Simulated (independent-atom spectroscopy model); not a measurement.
## Te₂P₂O₉: X-ray fluorescence

Material: Te₂P₂O₉, density 4.499 g/cm³ (from a DFT-relaxed cell). Simulated primary fluorescence of a thick homogeneous sample (Sherman equation, xraylib cascade cross sections); no secondary enhancement or detector response. Only a fixed set of main lines is modelled (Kα, Kβ; from Sc Lℓ, Lη, Lα, Lβ1-4,6,15, Lγ1-3; from Gd Mα and Mβ, which are rough), and Siegbahn partners within 80 eV are merged at their weighted mean. Lines under 1 keV or 0.3 % are left out.

Conditions: 15 keV photons, incidence 90°, take-off 30° from the surface.

| energy (keV) | assignment | relative intensity | depth (μm) |
| --- | --- | --- | --- |
| 2.010 | P Kα1,2 | 3.3 | 0.87 |
| 3.335 | Te Lℓ | 2.8 | 2.4 |
| 3.606 | Te Lη | 1.5 | 2.9 |
| 3.768 | Te Lα1,2 | 100.0 | 3.2 |
| 4.029 | Te Lβ1 | 67.5 | 3.8 |
| 4.101 | Te Lβ3,4 | 44.6 | 4.0 |
| 4.173 | Te Lβ6 | 1.0 | 4.2 |
| 4.302 | Te Lβ2,15 | 18.5 | 4.5 |
| 4.572 | Te Lγ1 | 5.6 | 2.3 |
| 4.829 | Te Lγ2,3 | 4.8 | 2.0 |

The depth is the 1/e sampling depth of each line in this geometry.

Question: How do the shares of the listed intensity compare with the atomic fractions?

Answer: Te: 98.7 % of the intensity, 15.4 % of the atoms; P: 1.3 % of the intensity, 15.4 % of the atoms. Excitation, fluorescence yield and absorption in the matrix differ from line to line. No peak is listed for O (not excited, outside the range or under the cut).
